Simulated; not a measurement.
# AlAs (F-43m): a single-point run

The task is a single-point run on AlAs (F-43m). The structure is shown as the input types it.

Computed with an electronic-structure code (DFT PBE, scalar-relativistic, plane waves, PAW, unless a step's input says otherwise).

2 further runs of the same task are left out: 1 that didn't finish, 1 set aside as unsound or not needed. Runs told in other sessions of the task aren't counted.

## (1) The structure to begin with

Symmetry: F-43m, No. 216, cubic system. The conventional cell has a = 5.729 Å, b = 5.729 Å, c = 5.729 Å, α = 90.00°, β = 90.00°, γ = 90.00°. Al (site symmetry -43m) is surrounded by 4 As at 2.48 Å. As (site symmetry -43m) has 4 Al at 2.48 Å in its first shell of neighbours.

Coordinates:

```cif
data_structure
_symmetry_space_group_name_H-M 'P 1'
_symmetry_Int_Tables_number 1
_cell_length_a 4.0507
_cell_length_b 4.0507
_cell_length_c 4.0507
_cell_angle_alpha 60.000
_cell_angle_beta 60.000
_cell_angle_gamma 60.000
_cell_volume 47.00
loop_
_atom_site_label
_atom_site_type_symbol
_atom_site_fract_x
_atom_site_fract_y
_atom_site_fract_z
_atom_site_occupancy
Al1 Al 0.00000 0.00000 0.00000 1
As1 As 0.75000 0.75000 0.75000 1
```

## (2) The calculation

File input.yaml:

```yaml
crystal:
  lattice:
    - [0.0, 2.8642887511, 2.8642887511]
    - [2.8642887511, 0.0, 2.8642887511]
    - [2.8642887511, 2.8642887511, 0.0]
  atoms:
    - { symbol: Al, position: [0.0, 0.0, 0.0] }
    - { symbol: As, position: [0.75, 0.75, 0.75] }
basis:
  ecutwfc: 420
  ecutrho_ratio: 4
kpoints:
  mp_grid: { grid: [10, 10, 10] }
hamiltonian:
  xc: pbe
scf:
  occupations: { method: gaussian, width: 0.05 }
  mixing: { algorithm: anderson, beta: 0.001, ndim: 1 }
  max_iter: 100
output:
  forces: true
  stress: true
```

Launch:

```console
$ dft run input.yaml --threads 2 --pin off --max-ram 2662MiB --backend cpu --events-out ev --progress --plain --runs-dir out
```

What happens when this is run?

The run converged and reported no error. That alone doesn't make the input a sound one.

The suspect setting: scf.mixing.algorithm is anderson; scf.mixing.beta is 0.001; scf.mixing.ndim is 1. What could go wrong: mixing too weak. The residual crept for many cycles and then fell at once, which so weak a step can't do by itself: the program changed its mixing. Several mixing settings were changed at once, so this run can't tell how much each is to blame.

The test: delete scf.mixing.algorithm, scf.mixing.beta and scf.mixing.ndim (the default then holds).

One of the runs behind this, the PBE single point (2 atoms in its input), took 1.3 s on 2 threads of Arm Neoverse V2, with a peak memory of 0.32 GiB. The host was shared, and the program was a development build.
